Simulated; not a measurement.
Input and command of a calculation (plane waves; scalar-relativistic PAW potentials unless the input names others):

```yaml
crystal:
  lattice:
    - [3.3783857599, 0.0, 0.0]
    - [-1.68919288, 2.9257678919, 0.0]
    - [0.0, 0.0, 32.2662356213]
  atoms:
    - { symbol: S, position: [0.0, 0.0, 0.452037323], spin: 2.0 }
    - { symbol: Ta, position: [0.6666666667, 0.3333333333, 0.4999704049] }
    - { symbol: S, position: [0.0, 0.0, 0.5479034869] }
  periodic: [true, true, false]
basis:
  ecutwfc: 420
kpoints:
  mp_grid: { grid: [15, 15, 1] }
hamiltonian:
  xc: pbe
  dispersion: d3bj
scf:
  occupations: { method: gaussian, width: 0.1 }
  max_iter: 60
output:
  forces: true
  eigenvalues: true
  stress: true
```

```bash
dft run input.yaml --threads 1 --pin off --max-ram 3072MiB --backend cpu --events-out ev --progress --plain --runs-dir out
```

Question: What will the program do with this input?

Answer: The program refuses it, because of a moment without spin polarisation (crystal.atoms[0].spin: not typed → 2.0). Without that key it is accepted.

Abridged log:
```
Error: inconsistent input (magnetization.spin_polarized): false but per-atom `spin:`, `per_species`, `initial_magnetization`, `magnetic_field`, or `spin_locking` is set
```